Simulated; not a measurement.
# InP: energy along a strain

InP, P6_3mc, a = 4.168 Å, c = 6.840 Å (as given, not relaxed at this level: -2.6 GPa, forces to 0.01 eV/Å). This isn't the usual stable structure of the compound. The program: LDA, PAW, 420 eV, Γ-centred 12×12×6 mesh on 4 atoms, Gaussian smearing 0.05 eV; no spin polarisation. Cell vectors (Å): 4.168 0.000 0.000; -2.084 3.610 0.000; 0.000 0.000 6.840. The cell is strained by x per cent times the pattern (0 0 0 0 0 1) in the order xx yy zz yz xz xy (engineering shears), with fractional coordinates held. y is the free energy over the start, V0 = 25.728 Å³/atom. Symmetry makes y even in x.

| x (%) | y (meV/atom) |
| --- | --- |
| -6.00 | 14.57 |
| -3.00 | 3.64 |
| 0.00 | 0.00 |
| 1.50 | 0.91 |
| 3.75 | 5.68 |
| 4.50 | ? |
| 5.25 | 11.15 |

Problem. Fit y = c2 x² + c4 x⁴ to the other rows, get the stiffness along the pattern, and predict the missing energy.

Solution. Least squares on the rows shown. y = 0.4038 x² + 2.520×10⁻⁵ x⁴. The clamped-ion stiffness p·C·p = 2 × 4.038 eV × 160.2 / 25.728 Å³ = 50 GPa, which is C66 in these axes (second derivative at the start, which stands under stress). At x = 4.50 the fit asked for gives 8.19 meV/atom. The run gave 8.19 meV/atom, the same to the digits shown.

Cost: 7 runs of about 12 core-minutes in all, on Intel Xeon Processor @ 2.50GHz (Skylake/Cascade Lake) (shared hosts).